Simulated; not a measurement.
COS on a (100) slab of Nb (Im-3m (No. 229)), 4 planes, outer planes Nb (top) and Nb (bottom), 1 a cell of 42.7 Å², relaxed and still whole (its atoms last):

```
CELL_PARAMETERS angstrom
6.53347 0.00000 0.00000
0.00000 6.53347 0.00000
0.00000 0.00000 25.74900
ATOMIC_POSITIONS crystal
Nb 0.25000 0.75000 0.31069
Nb 0.25000 0.25000 0.31069
Nb 0.75000 0.75000 0.31069
Nb 0.75000 0.25000 0.31069
Nb 0.50000 0.50000 0.37413
Nb 0.50000 0.00000 0.37413
Nb 0.00000 0.50000 0.37413
Nb 0.00000 0.00000 0.37413
Nb 0.75223 0.24777 0.43697
Nb 0.75223 0.75223 0.43697
Nb 0.24777 0.24777 0.43697
Nb 0.24777 0.75223 0.43697
Nb 0.00000 0.00000 0.50247
Nb 0.00000 0.50000 0.49650
Nb 0.50000 0.00000 0.49650
Nb 0.50000 0.50000 0.49430
O 0.00000 0.00000 0.58838
C 0.00000 0.00000 0.63444
S 0.00000 0.00000 0.69505
```

Computed with DFT PBE+D3(BJ), scalar-relativistic, plane waves, PAW. Cutoff 420 eV; k points 3×3×1 on the computed 19-atom cell (Γ-centred); Gaussian smearing, width 0.10 eV; no spin polarisation. The cell repeats along c with a dipole correction in the vacuum.

It binds with 0.45 eV a molecule against the clean slab and the free molecule (no zero-point or thermal terms); its shortest contact is O–Nb 2.21 Å. Take first-order desorption with no barrier to adsorption, no reaction on the face and an assumed prefactor of 10^13 s⁻¹.

Q: How long does a molecule stay at 573 K?

A: τ = ν⁻¹·exp(E/k_BT) with k_BT = 0.0494 eV: E/k_BT = 9.1, so τ ≈ 9×10^-10 s. At about one hit a site a second (10⁻⁶ mbar) the coverage is near τ × 1 s⁻¹, so a layer needs more than atmospheric pressure.

Q: Where does its peak lie in a desorption experiment heated at 5 K/s?

A: The peak obeys E/(k_B·T_p²) = (ν/β)·exp(−E/k_BT_p). Solving gives T_p ≈ 174 K (E/k_BT_p = 30.1). An error of 0.1 eV in E moves it by about 39 K, and larger molecules have larger prefactors, which lowers it.

Spin polarisation was left out, and a magnetic state may lie lower.

Wall time of the runs, where recorded: PBE+D3(BJ) cell relaxation, 1.7 s; PBE+D3(BJ) single point (3 runs, 3 to 19 atoms), 3.2 to 20 s each; PBE+D3(BJ) relaxation (4 runs, 3 to 19 atoms), 15 s to 11 min each. They ran on 4 threads of various Arm Neoverse and Intel Xeon processors. Launch command of the longest: `dft run input.yaml --threads 4 --pin off --max-ram 12288MiB --backend cpu --events-out ev --progress --plain --runs-dir out`. Each time covers all that its run computed. The hosts were shared, so the times are rough. The program was a development build.
